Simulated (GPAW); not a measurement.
SnS2 (Berndtite-2T):

```xyz
3
Lattice="3.6390 0.0000 0.0000 -1.8195 3.1515 0.0000 0.0000 0.0000 5.8680" Properties=species:S:1:pos:R:3 pbc="T T T"
Sn    0.0000    0.0000    0.0000
S     1.8195    1.0505    4.4010
S     0.0000    2.1010    1.4670
```

| Property | Result |
| --- | --- |
| Program | GPAW 26.7.0 |
| Task | relaxation of cell and atoms |
| Functional | BP86 |
| Dispersion | D3 |
| Potentials or basis | PAW data sets generated in the run's folder for this functional |
| Cutoff | 600 eV |
| Basis | pw |
| k mesh | 6 × 6 × 3 |
| Occupations | fermi-dirac, width 0.05 eV |
| Spin | no spin polarisation |

At the start: pressure 2.0 GPa; volume 22.43 Å³/atom.

Problem. Where does the relaxation end?

Solution. Over 12 steps the energy falls by 6.5 meV/atom and the volume is 22.36 Å³/atom (-0.3 %); space group P-3m1 (No. 164, to 0.05 Å).

The path:
```tsv
step	energy change (eV)	largest force (eV/Å)	pressure (GPa)	volume (Å³)
1	0.0000	0.2973	2.04	67.30
2	-0.0057	0.2095	1.49	67.57
3	-0.0132	0.0209	-0.01	68.36
4	-0.0137	0.0306	-0.13	68.43
5	-0.0159	0.0293	-0.51	68.67
6	-0.0167	0.0088	-0.50	68.65
7	-0.0171	0.0527	-0.34	68.51
8	-0.0173	0.0759	-0.20	68.36
9	-0.0178	0.0995	0.02	68.04
10	-0.0185	0.1007	0.22	67.57
11	-0.0191	0.0629	0.25	67.16
12	-0.0194	0.0173	0.11	67.08
```

Final structure:
```cif
data_structure
_symmetry_space_group_name_H-M 'P 1'
_symmetry_Int_Tables_number 1
_cell_length_a 3.6849
_cell_length_b 3.6849
_cell_length_c 5.7046
_cell_angle_alpha 90.000
_cell_angle_beta 90.000
_cell_angle_gamma 120.000
_cell_volume 67.08
loop_
_atom_site_label
_atom_site_type_symbol
_atom_site_fract_x
_atom_site_fract_y
_atom_site_fract_z
_atom_site_occupancy
Sn1 Sn 0.00000 0.00000 0.00000 1
S1 S 0.66667 0.33333 0.74235 1
S2 S 0.33333 0.66667 0.25765 1
```

Caveat: the real-space grid changes only in steps as the cell moves.

Timing: the BP86+D3 cell relaxation behind this (3 atoms in its input) needed 2.5 min of wall time on one thread of Arm Neoverse V2. The host was shared, so the time is rough.
